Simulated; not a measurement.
How settings move the results for ZrZn

```
CELL_PARAMETERS angstrom
3.33600 0.00000 0.00000
0.00000 3.33600 0.00000
0.00000 0.00000 3.33600
ATOMIC_POSITIONS crystal
Zr 0.50000 0.50000 0.50000
Zn 0.00000 0.00000 0.00000
```

Atom numbers follow the list: Zr1, Zn2.

The cell is COD entry 1540230, as deposited and not checked against the literature; nothing was relaxed.

The calculation used DFT, PBE, all-electron LAPW, scalar-relativistic.

Settings: a Γ-centred 10×10×10 k mesh, Fermi–Dirac smearing of 0.08 eV, basis error target 0.5 meV/atom, no spin polarisation. One setting is then changed at a time.

| basis error target (meV/atom) | free energy less the base's (meV/atom) | P (GPa) | cutoff chosen (eV) |
| --- | --- | --- | --- |
| 0.5 (base) | 0.0 | 0.26 | 230 |
| 3 | 0.5 | 0.26 | 188 |
| 10 | 1.7 | 0.27 | 161 |
| 30 | 5.5 | 0.31 | 138 |
| 0.1 | -0.1 | 0.26 | 271 |

Cost: 5 timed runs behind this (inputs of 2 atoms) took 5.8 to 20 s of wall time each (median 10 s), on one thread of Intel Xeon Platinum 8581C (Emerald Rapids), where recorded. Some hosts were shared, so the times are rough. The program was a development build.
